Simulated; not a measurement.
## What strain does to SiS2 (I-42d)

SiS2 (started from an entry of an open crystallographic database), relaxed with r2SCAN. The symmetry is I-42d (No. 122, tetragonal); a = 5.557 Å, c = 8.691 Å in the conventional setting, 22.36 Å³ an atom. Si is surrounded by 4 S at 2.14 Å; S is surrounded by 2 Si at 2.14 Å.

The axes x, y and z are those of this cell:
```
CELL_PARAMETERS angstrom
-2.77854 2.77854 4.34530
2.77854 -2.77854 4.34530
2.77854 2.77854 -4.34530
ATOMIC_POSITIONS crystal
Si 0.00000 0.00000 0.00000
Si 0.75000 0.25000 0.50000
S 0.37500 0.34251 0.46751
S 0.65749 0.12500 0.03249
S 0.87500 0.90749 0.53249
S 0.09251 0.62500 0.96751
```

Unstrained: PBE gives an indirect gap of 3.187 eV, from Γ–S₀ (0.96 of the way from Γ) to Γ; the least direct gap is 3.306 eV at k = (0.382, 0.618, -0.382). The r2SCAN gap is indirect, 3.538 eV (Γ–S₀ (0.96 of the way from Γ) to Γ), below the direct gap of 3.702 eV at Γ. With HSE06 the valence top lies at Γ–S₀ (0.96 of the way from Γ) and the conduction bottom at Γ, 4.204 eV higher; the smallest vertical gap, at Γ, is 4.333 eV. Meshes: PBE 6×6×6, r2SCAN 6×6×6, HSE06 4×4×4. Strains are changes of length per length. After each strain the atoms were relaxed again with r2SCAN within the symmetry that the strain leaves, so tilts or polar shifts that break it weren't tested; points keep the names that they have in the unstrained zone. (Simulation; spin polarisation is off.)

Changes of the least gap in eV (an overlap counts as a negative gap):

| strain | volume change (%) | space group | PBE | r2SCAN | HSE06 | energy rise, r2SCAN (meV/atom) |
| --- | --- | --- | --- | --- | --- | --- |
| isotropic -4.56 % on every length | -13.1 | I-42d | -0.648 | -0.658 | -0.716 | 48.8 |
| biaxial -0.92 % in x and y, z held | -1.8 | I-42d | -0.084 | -0.088 | -0.092 | 0.7 |
| uniaxial +4.59 % along z | +4.6 | I-42d | +0.001 | +0.064 | +0.088 | 7.9 |

Isotropic -4.56 % on every length. HSE06: the gap goes from 4.204 to 3.488 eV (-0.716 eV); it turns from indirect (Γ–S₀ (0.96) → Γ) to direct (Γ). Stress change with r2SCAN, compression positive: xx +5.68, yy +5.68, zz +6.99 GPa.

Biaxial -0.92 % in x and y, z held. HSE06: the gap goes from 4.204 to 4.112 eV (-0.092 eV); the edges go from Γ–S₀ (0.96) → Γ to Γ–S₀ (0.95) → Γ. Stress change with r2SCAN, compression positive: xx +0.55, yy +0.55, zz +0.57 GPa.

Uniaxial +4.59 % along z, other directions held. HSE06: the gap goes from 4.204 to 4.292 eV (+0.088 eV); the edges go from Γ–S₀ (0.96) → Γ to Γ–S₀ (0.98) → (0.385, -0.385, 0.385). Stress change with r2SCAN, compression positive: xx -1.18, yy -1.18, zz -2.44 GPa.

Where an edge lies off the special points, it is a point of the mesh or the k point where a search put PBE's edge or least direct gap, reused for the other functionals, whose own edges may lie a little apart.

Coordinates of k points refer to the reciprocal vectors of the primitive cell of the runs.

The meshes of the hybrids are coarse, so their gaps aren't converged to the digits shown.

Wall time of the runs with 6 atoms in the input: PBE single point (4 runs), 2.6 to 3 s each; r2SCAN single point (4 runs), 5.8 to 7.1 s each; HSE06 single point (4 runs), 56 to 77 s each. They ran on 4 threads of Arm Neoverse V1. Launch command: `dft run input.yaml --threads 4 --pin off --max-ram 4608MiB --backend cpu --events-out ev --progress --plain --runs-dir out`. This isn't a like-for-like benchmark. The hosts were shared, so the times are rough. The program was a development build.
